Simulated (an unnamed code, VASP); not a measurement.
Given: the input of a run of VASP 6.6.1 on BaO2.

INCAR

```
SYSTEM = BaO2
  PREC = Accurate
  ENCUT = 520
  EDIFF = 1E-7
  ISMEAR = -1
  SIGMA = 0.05
  LREAL = .False.
  LASPH = .True.
  NELM = 60
  ALGO = Normal
  ISIF = 2
  LWAVE = .False.
  LCHARG = .False.
  GGA = PE
  NBANDS = 18
```

The input KPOINTS:

```
regular mesh
0
Gamma
  10 10 10
  0 0 0
```

Contents of POSCAR:

```
BaO2
1.0
   -1.9008000000      1.9008000000      3.3893000000
    1.9008000000     -1.9008000000      3.3893000000
    1.9008000000      1.9008000000     -3.3893000000
Ba O
1 2
Direct
    0.0154330000      0.0004580000      0.0155080000
    0.6212710000      0.6158260000      0.0049900000
    0.4011270000      0.3992360000      0.0149390000
```

Potentials or basis: VASP PAW PBE potentials, release 64 (Ba_sv, O).

Run with:

```bash
$ cat potpaw_PBE.64/Ba_sv/POTCAR potpaw_PBE.64/O/POTCAR > POTCAR
$ mpirun -np 1 vasp_std > vasp.out
```

Q: Set up the same calculation for the unnamed code. Potentials there: unnamed-code PAW.

A: As run (the cutoff follows the program's own potentials):

input.yaml

```yaml
crystal:
  lattice:
    - [-1.9008, 1.9008, 3.3893]
    - [1.9008, -1.9008, 3.3893]
    - [1.9008, 1.9008, -3.3893]
  atoms:
    - { symbol: Ba, position: [0.015433, 0.000458, 0.015508] }
    - { symbol: O, position: [0.621271, 0.615826, 0.00499] }
    - { symbol: O, position: [0.401127, 0.399236, 0.014939] }
hamiltonian:
  xc: pbe
  pseudopotentials: { kind: paw }
kpoints:
  mp_grid: { grid: [10, 10, 10] }
scf:
  occupations: { method: fermi_dirac, width: 0.05 }
output:
  forces: true
  stress: true
  eigenvalues: true
```

Potentials or basis: unnamed-code PAW.

The run is started by

```console
$ dft run input.yaml --threads 2 --pin off --max-ram 5120MiB --backend cpu --events-out ev --progress --plain --runs-dir out
```

Both were run:

|  | VASP | unnamed code | unnamed code less VASP |
| --- | --- | --- | --- |
| gap on the k mesh at the Fermi level (eV) | 2.30 | 2.41 | +0.108 |
| least direct gap on the mesh (eV) | 2.30 | 2.41 | +0.108 |
| pressure (GPa) | 4.3 | 2.1 | -2.17 |
| largest component of the traceless stress (GPa) | 0.50 | 1.09 | +0.594 |
| rms of the force components (eV/Å) | 0.232 | 0.306 | +0.0737 |

Atom by atom the forces differ by 0.079 eV/Å (rms over components).

Caveats: spin-orbit coupling is left out, which moves the levels of the heavy elements; the pressure holds a Pulay correction of +0.5 GPa for the finite cutoff (unnamed code). A k mesh can miss the band edges.

Time and hardware:

|  | VASP | unnamed code |
| --- | --- | --- |
| wall time | not given | 20 s |
| run on | 1 core | 2 threads |
| processor | Intel Xeon Platinum 8488C (Sapphire Rapids) | Arm Neoverse V1 |
| launch command | `mpirun -np 1 vasp_std > vasp.out` | `dft run input.yaml --threads 2 --pin off --max-ram 5120MiB --backend cpu --events-out ev --progress --plain --runs-dir out` |

Each run was timed once on a shared host, so it is rough. A run may also have computed things that aren't shown. The unnamed code was a development build.
